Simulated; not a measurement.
## InGaN2 under changes of volume

One of the cells (13.889 Å³/atom); the others are scaled copies at fixed shape and fractional positions:

```
In Ga N
1.0
     3.39929    0.00000    0.00000
    -1.69964    2.94387    0.00000
     0.00000    0.00000    5.55161
In Ga N
1 1 2
Direct
  0.00000 0.00000 0.99840
  0.66667 0.33333 0.49536
  0.00000 0.00000 0.60222
  0.66667 0.33333 0.14562
```

The cell comes from a database or a generator and needn't be the stable form of this composition.

| Item | Value |
| --- | --- |
| Program | unnamed code |
| Functional | PBE |
| Potentials or basis | built-in PAW |
| Cutoff | 420 eV (not typed: the program's choice for these potentials) |
| k mesh | 9 × 9 × 5 |
| Occupations | fermi-dirac, width 0.05 eV |
| Spin | no spin polarisation |

| volume (Å³/atom) | energy over the lowest point (meV/atom) | pressure (GPa) | gap on the mesh (eV) | largest force (eV/Å) |
| --- | --- | --- | --- | --- |
| 13.056 | 24.83 | 10.1 | 0.50 | 0.261 |
| 13.333 | ? | ? | ? | ? |
| 13.611 | 2.53 | 3.0 | 0.32 | 0.121 |
| 13.889 | 0.00 | 0.0 | 0.23 | 0.059 |
| 14.167 | 2.40 | -2.7 | 0.15 | 0.070 |
| 14.444 | 9.23 | -5.1 | none | 0.088 |
| 14.722 | 19.92 | -7.2 | none | 0.112 |

Task: What does the run at 13.333 Å³/atom give?

Result: Energy over the lowest point 10.58 meV/atom; pressure 6.4 GPa; gap on the mesh 0.41 eV; largest force 0.188 eV/Å.

Worked out: A Birch-Murnaghan fit of order 3 (a polynomial in V^(-2/3)) to the other rows has its minimum at 13.89 Å³/atom with B0 = V·E''(V) = 142 GPa and B' = 4.8 at fixed shape and positions, which overstates the stiffness. It gives 10.59 meV/atom at 13.333 Å³/atom, against the run's 10.58, and -dE/dV = 6.4 GPa, against 6.4.

Energies are extrapolated to zero smearing.

Caveats: odd divisions of the mesh miss points on the zone boundary, where band edges often lie, so the gap on the mesh can be too wide (some runs); spin-orbit coupling is left out, which moves the levels of the heavy elements (some runs).

A gap of «none» marks a metal or a gap under the smearing width.

Timing: 7 timed runs behind this (PBE single point; inputs of 4 atoms) needed 1.9 to 2.6 s of wall time each (median 2.1 s), on 2 threads of AMD EPYC 7B13 (Zen 3). Launch command: `dft run input.yaml --threads 2 --pin off --max-ram 5120MiB --backend cpu --events-out ev --progress --plain --runs-dir out`. The hosts were shared, and the program was a development build.
